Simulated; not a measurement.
Input and command of a calculation (plane waves; scalar-relativistic PAW potentials unless the input names others):

```yaml
crystal:
  lattice:
    - [0.0, 3.5215721582, 3.5215721582]
    - [3.5215721582, 0.0, 3.5215721582]
    - [3.5215721582, 3.5215721582, 0.0]
  atoms:
    - { symbol: Ca, position: [0.0, 0.0, 0.0] }
    - { symbol: Ca, position: [0.25, 0.25, 0.25] }
    - { symbol: Ni, position: [0.625, 0.625, 0.625] }
    - { symbol: Ni, position: [0.125, 0.625, 0.625] }
    - { symbol: Ni, position: [0.625, 0.125, 0.625] }
    - { symbol: Ni, position: [0.625, 0.625, 0.125] }
basis:
  ecutwfc: "200 eV"
kpoints:
  mp_grid: { grid: [10, 10, 10] }
hamiltonian:
  xc: revpbe
scf:
  occupations: { method: gaussian, width: 0.1 }
  mixing: { preconditioner: local_kerker }
output:
  forces: true
  eigenvalues: true
  stress: true
```

```bash
dft run input.yaml --threads 2 --pin off --max-ram 5120MiB --backend cpu --events-out ev --progress --plain --runs-dir out
```

Abridged log:
```
Warning: basis.ecutwfc = 200 eV is below the records' recommended 420 eV, and the density's cutoff is lower with it unless basis.ecutrho_ratio is high enough to keep the records' density cutoff: compare with a run at a higher cutoff
Pseudopotentials: kind: paw
Pseudopotential: Ca, paw, valence charge 10, recommended cutoff 420 eV (normal)
Pseudopotential: Ni, paw, valence charge 18, recommended cutoff 420 eV (normal)
Functional definition: revPBE
Crystal: 6 atoms, lattice volume = 87.345 Å³
Basis set: ecut = 200 eV, 537 PW (Γ), exchange–correlation on 48×48×48 points (8 copies of the dense FFT grid, shifted against one another)
Bands: 56, of which v1, the nominal top of the filled ones, is band 46 counted from 1 (45 counted from 0)
Symmetry: 48 space group operations
Space group: Fd-3m (ITA 227), of the structure as read, at distance tolerance 4.4e-5 Å
k-points: 47 of 1000
Initial density: superposition of atomic densities (neutral atoms: chi_scale 0, normalization atom), corrected by the library's trained network
Initial wavefunctions: pseudopotential atomic-orbital guess
Functional: x = revpbe(κ = 1.245, μ = 0.21951497), c = pbe(β = 0.06672455)
SCF iter   1: F=—  HF=-26958.721005 eV  |F-HF|=—  |Δ(HF+E_count)|=         —  Δρ=2.18e-1  dr2=1.81e1  ethr=1.77e-3  ⟨swp⟩=7.7  Hψ=10669  notcnv=0  defer=1
SCF iter   2: F=—  HF=-26959.274278 eV  |F-HF|=—  |Δ(HF+E_count)|=   5.53e-1  Δρ=3.14e-1  dr2=6.47e1  ethr=1.77e-3  ⟨swp⟩=3.1  Hψ=6983  notcnv=0  defer=97
SCF iter   3: F=—  HF=-26952.871428 eV  |F-HF|=—  |Δ(HF+E_count)|=    6.40e0  Δρ=1.14e-1  dr2=1.14e1  ethr=1.77e-3  ⟨swp⟩=2.2  Hψ=5586  notcnv=0  defer=114
SCF iter   4: F=—  HF=-26952.465080 eV  |F-HF|=—  |Δ(HF+E_count)|=   4.06e-1  Δρ=9.05e-2  dr2=3.26e0  ethr=1.77e-3  ⟨swp⟩=2.1  Hψ=4438  notcnv=0  defer=115
SCF iter   5: F=—  HF=-26951.460067 eV  |F-HF|=—  |Δ(HF+E_count)|=    1.01e0  Δρ=2.78e-2  dr2=2.57e-1  ethr=1.77e-3  ⟨swp⟩=2.0  Hψ=4340  notcnv=0  defer=108
SCF iter   6: F=—  HF=-26951.340664 eV  |F-HF|=—  |Δ(HF+E_count)|=   1.19e-1  Δρ=2.92e-3  dr2=8.89e-3  ethr=2.79e-4  ⟨swp⟩=2.0  Hψ=3806  notcnv=0  defer=108
SCF iter   7: F=—  HF=-26951.337227 eV  |F-HF|=—  |Δ(HF+E_count)|=   3.44e-3  Δρ=2.02e-3  dr2=3.90e-3  ethr=9.66e-6  ⟨swp⟩=2.4  Hψ=4596  notcnv=0  defer=108
SCF iter   8: F=—  HF=-26951.336780 eV  |F-HF|=—  |Δ(HF+E_count)|=   4.47e-4  Δρ=2.22e-4  dr2=4.28e-5  ethr=4.24e-6  ⟨swp⟩=1.5  Hψ=2563  notcnv=0  defer=108
SCF iter   9: F=—  HF=-26951.336499 eV  |F-HF|=—  |Δ(HF+E_count)|=   2.81e-4  Δρ=1.54e-5  dr2=1.61e-7  ethr=4.65e-8  ⟨swp⟩=2.0  Hψ=2916  notcnv=0  defer=108
SCF iter  10: F=-26951.336499 eV  HF=-26951.336499 eV  |F-HF|=5.58e-9  |Δ(HF+E_count)|=   5.33e-8  Δρ=5.41e-6  dr2=2.06e-8  ethr=1.09e-10  ⟨swp⟩=8.2  Hψ=9410  notcnv=0
SCF 1 converged in 10 iterations: F = -26951.336499 eV  dr2 = 2.06e-8
SCF converged after 10 iterations
Free energy (F): -26951.336499 eV
Harris-Foulkes:  -26951.336499 eV  (|F-HF|=5.58e-9)
Internal energy: -26951.323828 eV  (E = F + TS)
E sigma→0 (E₀):  -26951.330163 eV
Entropy (-TS):   -0.012671 eV (-2.112 meV/atom)
Fermi energy:    13.961080 eV
--- Forces (eV/Å), atoms counted from 1 ---
  atom   1  Ca     0.00000000     0.00000000     0.00000000
  atom   2  Ca     0.00000000     0.00000000     0.00000000
  atom   3  Ni     0.00000000     0.00000000     0.00000000
  atom   4  Ni     0.00000000     0.00000000     0.00000000
  atom   5  Ni     0.00000000     0.00000000     0.00000000
  atom   6  Ni     0.00000000     0.00000000     0.00000000
--- Stress (GPa, compression-positive) ---
       12.787101       0.000000       0.000000
        0.000000      12.787101       0.000000
        0.000000       0.000000      12.787101
  P = ⅓ Tr σ = 12.7871 GPa (127.871 kbar)
```

Apart from outputs and empty bands, the input differs from a reference run on usual settings in basis.ecutwfc: 500 → "200 eV"; scf.mixing.preconditioner: not typed → "local_kerker"; hamiltonian.xc: "r2scan" → "revpbe". The reference, at the same geometry (not necessarily relaxed), gave pressure 3.32 GPa, largest force 0.000 eV/Å, no gap on the mesh. This run converged in 10 SCF iterations (reference: 10) with a total energy on another zero, pressure 12.79 GPa, largest force 0.000 eV/Å, no gap on the mesh. Its cutoff is looser than usual. The Hamiltonian differs as well, so the change in the result can't be put down to that alone.

It took 3.3 s on 2 threads of Arm Neoverse V1, on a shared host, peak memory 0.35 GiB.